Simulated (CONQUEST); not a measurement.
The system is AlP.

```
P Al
1.0
     3.85444    0.00000    0.00000
     0.00000    3.85444    0.00000
     0.00000    0.00000    5.45100
P Al
2 2
Direct
  0.00000 0.50000 0.25000
  0.50000 0.00000 0.75000
  0.00000 0.00000 0.00000
  0.50000 0.50000 0.50000
```

- Program: CONQUEST 1.3
- Task: single point
- Functional: PBE
- Potentials or basis: PseudoDojo NC PBE, DZP, grid cutoff 120 Ha
- k mesh: 7 × 7 × 5
- Occupations: fermi-dirac, width 0.05 eV
- Spin: no spin polarisation

On this cell: pressure 3.7 GPa; largest force zero by symmetry; band gap on the k mesh 1.50 eV.

The same run follows on a disturbed copy (atoms moved at random, drawn with an rms of 0.05 Å):

```
P Al
1.0
     3.85444    0.00000    0.00000
     0.00000    3.85444    0.00000
     0.00000    0.00000    5.45100
P Al
2 2
Cartesian
  1.8848 0.0365 4.1323
  3.8121 1.9637 1.4068
  1.9120 1.9516 2.7122
  3.8392 0.0244 5.4377
```

Task: What does the disturbed cell give?

Result: The energy moves by +11.7 meV/atom; pressure 3.9 GPa; largest force 0.727 eV/Å; band gap on the k mesh 1.32 eV.

Forces on the atoms (eV/Å):
```
P    0.348 -0.113 -0.628
P    0.348 -0.113 -0.628
Al  -0.350  0.111  0.628
Al  -0.350  0.111  0.628
```

Caveats: the box holds several primitive cells, so bands are folded and the points are those of the box's own zone; an odd mesh through Γ misses points on the zone boundary, where band edges often lie; the basis of atomic orbitals isn't converged, which shifts pressures, moduli and gaps.

Timing: of two timed runs behind this (PBE single point), the shorter took 53 s of wall time and the longer 55 s, on one thread of AMD EPYC 7R13 (Zen 3). Launch command: `Conquest`. The hosts were shared with other jobs, which can slow a run.
